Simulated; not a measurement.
The system is NaNiO2.

```
CELL_PARAMETERS angstrom
2.66500 -1.43000 0.00000
2.66500 1.43000 0.00000
-1.95766 0.00000 5.23600
ATOMIC_POSITIONS crystal
Ni 0.00000 0.00000 0.00000
Na 0.50000 0.50000 0.50000
O 0.72200 0.72200 0.20500
O 0.27800 0.27800 0.79500
```

```yaml
Program: an electronic-structure code
Task: single point
Functional: PBEsol
Potentials_or_basis: built-in PAW
Cutoff: "420 eV (not typed: the program's choice for these potentials)"
k_mesh: 11 × 11 × 5
Occupations: fermi-dirac, width 0.05 eV
Spin: collinear spin, ferromagnetic start
Starting_moments: "[1.0, 0.0, 0.0, 0.0] μB"
```

On this cell: pressure -6.8 GPa; largest force 1.233 eV/Å; net moment 1.00 μB per cell; site moments Ni +0.72; Na +0.00; O +0.11 μB; band gap on the k mesh none (metal or under the smearing width).

The same run follows on a disturbed copy (atoms moved at random, drawn with an rms of 0.05 Å):

```
Ni Na O
1.0
     2.66500   -1.43000    0.00000
     2.66500    1.43000    0.00000
    -1.95766    0.00000    5.23600
Ni Na O
1 1 2
Direct
  0.99686 0.00107 0.00161
  0.50137 0.49662 0.49608
  0.73771 0.69765 0.20227
  0.28033 0.29440 0.79921
```

What changes?

The energy (extrapolated to zero smearing) moves by -8.0 meV/atom; pressure -5.1 GPa; largest force 0.993 eV/Å; net moment 1.00 μB per cell; site moments Ni +0.70; Na +0.00; O +0.12 μB; band gap on the k mesh none (metal or under the smearing width).

Forces on the atoms (eV/Å):
```
Ni   0.144 -0.400 -0.103
Na   0.031 -0.043  0.159
O   -0.194  0.496 -0.838
O    0.019 -0.054  0.782
```

Stress tensor (GPa, compression positive):
```
-2.79 -0.08 -1.04
-0.08 -6.29  1.14
-1.04  1.14 -6.36
```

Caveats: a cell with one magnetic atom can't hold antiferromagnetic order, which such compounds often take; semilocal functionals often make such compounds metallic where correlation or magnetic order opens a gap, which also shifts bond lengths; the PAW data sets come from PBE, with cores solved anew for the run's functional, which leaves a small shift of forces and pressure; forces of over 1 eV/Å show positions far from the minimum, so gaps and moduli don't describe the material at rest (some runs).

Time and hardware: of two timed runs behind this (PBEsol single point; inputs of 4 atoms), the shorter took 6.5 s of wall time and the longer 23 s, on 2 threads of Intel Xeon 6975P-C (Granite Rapids). Launch command: `dft run input.yaml --threads 2 --pin off --max-ram 5632MiB --backend cpu --events-out ev --progress --plain --runs-dir out`. The hosts were shared, and the program was a development build.
